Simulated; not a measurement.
Input and command of a plane-wave DFT calculation:

```yaml
crystal:
  lattice:
    - [4.2348313191, 0.8011843036, 0.8011843036]
    - [0.8011843036, 4.2348313191, 0.8011843036]
    - [0.8011843036, 0.8011843036, 4.2348313191]
  atoms:
    - { symbol: Rb, position: [0.5, 0.5, 0.5] }
    - { symbol: Au, position: [0.0, 0.0, 0.0] }
basis:
  ecutwfc: 500
kpoints:
  mp_grid: { grid: [10, 10, 10] }
hamiltonian:
  xc: r2scan
scf:
  occupations: { method: gaussian, width: 0.05 }
output:
  forces: true
  stress: true
  eigenvalues: true
```

```bash
dft run input.yaml --threads 1 --pin off --max-ram 2560MiB --backend cpu --events-out ev --progress --plain --runs-dir out
```

Processor: Arm Neoverse V1, 1 thread, on a host shared with other jobs.

Q: How long does it run, and how much memory does it take?

A: About 18 s on 1 thread of Arm Neoverse V1 (shared host), peak memory 0.55 GiB. It solves 18 bands at 116 k points (the mesh reduced by symmetry) with about 1729 plane waves, in 6 SCF iterations.
